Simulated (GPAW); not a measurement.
SrNbO3, 5 atoms in the cell. Symmetry: Pm-3m, No. 221, cubic system. Conventional cell: a = 4.070 Å, b = 4.070 Å, c = 4.070 Å, α = 90.00°, β = 90.00°, γ = 90.00°. Nb (site symmetry m-3m) is surrounded by 6 O at 2.03 Å. Sr (site symmetry m-3m) has 12 O at 2.88 Å as nearest neighbours. Around O (site symmetry 4/mmm) lie 2 Nb at 2.03 Å. The cell comes from a database or a generator and needn't be the stable form of this composition.

```yaml
Program: GPAW 26.7.0
Task: single point
Functional: PBE
Potentials_or_basis: GPAW PAW data sets (gpaw-data 1.2.1)
Cutoff: 800 eV
Basis: pw
k_mesh: 7 × 7 × 7
Occupations: fermi-dirac, width 0.05 eV
Spin: no spin polarisation
Maxiter: 150
```

Potentials or basis: GPAW PAW data sets (gpaw-data 1.2.1), pw.

Launch:

```sh
$ OMP_NUM_THREADS=1 python run.py
```

Hardware: 1 thread of Arm Neoverse V1, with other jobs on the host.

How long does it take, and how much memory?

Wall time 52 s on 1 thread of Arm Neoverse V1 (shared host), peak memory 0.22 GiB. Counts: scf iterations 10, plane waves 3485, bands 37, k points 20.
